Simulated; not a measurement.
Wanted: the native input for a run.

- Task: relaxation of cell and atoms
- Functional: PBEsol
- Potentials or basis: built-in PAW earlier set
- Cutoff: 844 eV (not typed: the program's choice for these potentials)
- k mesh: 8 × 8 × 5
- Occupations: fermi-dirac, width 0.05 eV
- Spin: collinear spin, ferromagnetic start
- Starting moments: [0.0, 0.0, 3.0, 3.0] μB

The system is FeSb.

```
Sb Fe
1.0
     4.06000    0.00000    0.00000
    -2.03000    3.51606    0.00000
     0.00000    0.00000    5.13000
Sb Fe
2 2
Direct
  0.66667 0.33333 0.75000
  0.33333 0.66667 0.25000
  0.00000 0.00000 0.50000
  0.00000 0.00000 0.00000
```

One way to write it, as run:

input.yaml

```yaml
crystal:
  lattice:
    - [4.06, 0.0, 0.0]
    - [-2.03, 3.5160631394, 0.0]
    - [0.0, 0.0, 5.13]
  atoms:
    - { symbol: Sb, position: [0.6666666667, 0.3333333333, 0.75] }
    - { symbol: Sb, position: [0.3333333333, 0.6666666667, 0.25] }
    - { symbol: Fe, position: [0.0, 0.0, 0.5], spin: 3.0 }
    - { symbol: Fe, position: [0.0, 0.0, 0.0], spin: 3.0 }
hamiltonian:
  xc: pbesol
  pseudopotentials: { kind: paw, source: dft }
magnetization:
  spin_polarized: true
kpoints:
  mp_grid: { grid: [8, 8, 5] }
scf:
  occupations: { method: fermi_dirac, width: 0.05 }
output:
  forces: true
  stress: true
  eigenvalues: true
relax:
  f_tol: 0.01
  max_steps: 40
  cell: { stress_tol: 0.05 }
```

Potentials or basis: built-in PAW earlier set.

Command:

```bash
$ dft run input.yaml --threads 2 --pin off --max-ram 5632MiB --backend cpu --events-out ev --progress --plain --runs-dir out
```

It gave:

The relaxed volume is 16.70 Å³/atom. The relaxed cell is a = 3.951 Å, b = 3.951 Å, c = 4.941 Å, α = 90.00°, β = 90.00°, γ = 120.00° and the space group after relaxing (to 0.05 Å) is P6_3/mmc (No. 194). The energy gained by relaxing is 55.0 meV/atom and the ionic steps are 5. The pressure after relaxing is 0.0 GPa. The band gap on the k mesh is none (metal or under the smearing width) and the net moment is 2.23 μB per cell. The absolute moment is 2.67 μB per cell and the site moments are Sb -0.05; Fe +1.20 μB.

Caveat: the plane-wave basis is chosen anew once the cell has moved, so the energies of steps on either side of that aren't comparable; only a ferromagnetic start was run, and an antiferromagnetic order may lie lower in energy; the PAW data sets come from PBE, with cores solved anew for the run's functional, which leaves a small shift of forces and pressure.

It took 2 min on 2 threads of Intel(R) Xeon(R) Platinum 8259CL CPU @ 2.50GHz (Skylake/Cascade Lake), on a shared host, peak memory 0.83 GiB.
